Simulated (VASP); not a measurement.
Set up this calculation in VASP 6.6.1, as the native input.

| Item | Value |
| --- | --- |
| Task | density of states |
| Functional | PBE |
| Potentials or basis | VASP PAW PBE potentials, release 64 (Li_sv, O) |
| Cutoff | 520 eV |
| k mesh | 9 × 9 × 9 |
| Occupations | fermi-dirac, width 0.02 eV |
| Spin | no spin polarisation |
| Dipole correction | no |
| k mesh for the DOS | 14 × 14 × 14 |
| Occupations for the DOS | tetrahedron |
| Further INCAR settings | ALGO = Fast; EDIFF = 1e-06 |

Crystal: LiO2.

```
Li O
1.0
     0.00000    2.34450    2.34450
     2.34450    0.00000    2.34450
     2.34450    2.34450    0.00000
Li O
1 2
Direct
  0.00000 0.00000 0.00000
  0.25000 0.25000 0.25000
  0.75000 0.75000 0.75000
```

These files were run (other wordings do the same):

POSCAR

```
LiO2
1.0
    0.0000000000      2.3445000000      2.3445000000
    2.3445000000      0.0000000000      2.3445000000
    2.3445000000      2.3445000000      0.0000000000
Li O
1 2
Direct
    0.0000000000      0.0000000000      0.0000000000
    0.2500000000      0.2500000000      0.2500000000
    0.7500000000      0.7500000000      0.7500000000
```

INCAR.step1

```
SYSTEM = LiO2
PREC = Accurate ; ENCUT = 520
EDIFF = 1E-6 ; ISMEAR = -1
SIGMA = 0.02 ; LREAL = .False.
LASPH = .True. ; NELM = 80
ALGO = Fast ; ISIF = 2
LWAVE = .False. ; LCHARG = .True.
GGA = PE ; NBANDS = 14
```

KPOINTS.step1

```
Automatic mesh
0
Gamma
  9 9 9
  0 0 0
```

INCAR.step2

```
SYSTEM = LiO2
PREC = Accurate ; ENCUT = 520
EDIFF = 1E-6 ; ISMEAR = -5
SIGMA = 0.02 ; LREAL = .False.
LASPH = .True. ; NELM = 80
ALGO = Fast ; ISIF = 2
LWAVE = .False. ; LCHARG = .False.
GGA = PE ; LORBIT = 10
NEDOS = 1001 ; ICHARG = 11
```

KPOINTS.step2

```
Automatic mesh
0
Gamma
  14 14 14
  0 0 0
```

Potentials or basis: VASP PAW PBE potentials, release 64 (Li_sv, O).

The run is started by

```console
$ cat potpaw_PBE.64/Li_sv/POTCAR potpaw_PBE.64/O/POTCAR > POTCAR
$ cp INCAR.step1 INCAR
$ cp KPOINTS.step1 KPOINTS
$ mpirun -np 1 vasp_std > vasp.out
$ cp INCAR.step2 INCAR
$ cp KPOINTS.step2 KPOINTS
$ mpirun -np 1 vasp_std > vasp.out
```

Results of the run:

- Valence electrons inside the program's atomic spheres: Li 2.09; O 4.71

Caveat: an odd number of electrons without spin polarisation forces a metal; a magnetic or distorted state may lie lower.

Run time: 20 s on 1 thread of Intel(R) Xeon(R) 6975P-C (Granite Rapids) (shared host), peak memory 0.15 GiB.
